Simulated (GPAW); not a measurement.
The system is TaRu.

```xyz
2
Lattice="3.1870 0.0000 0.0000 0.0000 3.1870 0.0000 0.0000 0.0000 3.1870" Properties=species:S:1:pos:R:3 pbc="T T T"
Ta    1.5935    1.5935    1.5935
Ru    0.0000    0.0000    0.0000
```

```yaml
Program: GPAW 26.7.0
Task: single point
Functional: PBE
Potentials_or_basis: GPAW PAW data sets (gpaw-data 1.2.1)
Cutoff: 600 eV
Basis: pw
k_mesh: 8 × 8 × 8
Occupations: fermi-dirac, width 0.05 eV
Spin: no spin polarisation
```

On this cell: pressure -2.7 GPa; largest force zero by symmetry; band gap on the k mesh none (metal or under the smearing width).

The same run follows on a disturbed copy (atoms moved at random, drawn with an rms of 0.05 Å):

```xyz
2
Lattice="3.1870 0.0000 0.0000 0.0000 3.1870 0.0000 0.0000 0.0000 3.1870" Properties=species:S:1:pos:R:3 pbc="T T T"
Ta    1.5433    1.5920    1.6157
Ru   -0.0075   -0.0529    0.0197
```

Problem. What does the disturbed cell give?

Solution. The energy (extrapolated to zero smearing) moves by +4.3 meV/atom; pressure -2.4 GPa; largest force 0.268 eV/Å; band gap on the k mesh none (metal or under the smearing width).

Forces in eV/Å, atoms in the order of the input:
```
Ta   0.173 -0.204 -0.011
Ru  -0.173  0.204  0.011
```

Stress tensor (GPa, compression positive):
```
-2.43 -0.13 -0.01
-0.13 -2.55  0.01
-0.01  0.01 -2.17
```

Of two timed runs behind this (PBE single point; inputs of 2 atoms), the shorter took 20 s of wall time and the longer 2.1 min, on one thread of Arm Neoverse V1. The hosts were shared, so the times are rough.
